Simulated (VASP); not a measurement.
**SnPd: single point with PBE**

SnPd:

```
Sn Pd
1.0
     6.00460    0.00000    0.00000
     0.00000    4.00620    0.00000
     0.00000    0.00000    6.50183
Sn Pd
4 4
Cartesian
  4.8470 3.0047 3.8576
  1.1576 1.0016 2.6442
  1.8447 3.0047 5.8951
  4.1599 1.0016 0.6067
  5.9519 3.0047 1.2602
  0.0527 1.0016 5.2416
  2.9496 3.0047 1.9907
  3.0550 1.0016 4.5111
```

The cell is a database's computed one.

- Program: VASP 6.6.1
- Task: single point
- Functional: PBE
- Potentials or basis: VASP PAW PBE potentials, release 64 (Sn_d, Pd)
- Cutoff: 520 eV
- k mesh: 4 × 4 × 4
- Occupations: gaussian, width 0.1 eV
- Spin: no spin polarisation

```
Pressure               : 2.8 GPa
Largest force          : 0.105 eV/Å
Band gap on the k mesh : none (metal or under the smearing width)
```

Forces in eV/Å, atoms in the order of the input:
```
Sn   0.082  0.000  0.029
Sn  -0.082  0.000 -0.029
Sn   0.082  0.000 -0.029
Sn  -0.082  0.000  0.029
Pd  -0.090  0.000 -0.054
Pd   0.090  0.000  0.054
Pd  -0.090  0.000  0.054
Pd   0.090  0.000 -0.054
```

Stress tensor (GPa, compression positive):
```
4.55 0.00 0.00
0.00 2.07 0.00
0.00 0.00 1.79
```

Levels at points of the mesh, in eV from the Fermi level:
```tsv
k point	band 46	band 47	band 48	band 49	band 50	band 51
(0.00, 0.00, 0.00)	-1.32	-1.04	-0.87	0.74	1.06	3.26
(0.50, 0.00, 0.00)	-2.37	0.85	0.85	1.42	1.42	2.85
(0.00, 0.50, 0.00)	-2.07	-1.08	-1.08	-0.71	-0.71	2.08
(0.50, 0.50, 0.00)	-1.68	-1.68	-1.68	0.26	0.26	0.26
(0.00, 0.00, 0.50)	-1.26	-0.04	-0.04	0.96	0.96	2.42
(0.50, 0.00, 0.50)	-0.61	0.92	0.92	2.50	2.50	2.54
(0.00, 0.50, 0.50)	-2.01	-1.73	-1.73	0.60	0.60	0.65
(0.50, 0.50, 0.50)	-2.30	-2.30	-2.30	2.59	2.59	2.59
```

Run time: 2.8 min on 1 thread of Intel(R) Xeon(R) Platinum 8375C CPU @ 2.90GHz (Ice Lake), with other jobs on the host, peak memory 0.36 GiB.

Caveat: the k mesh is coarse (spacing up to 0.39 Å⁻¹), so the values aren't converged.
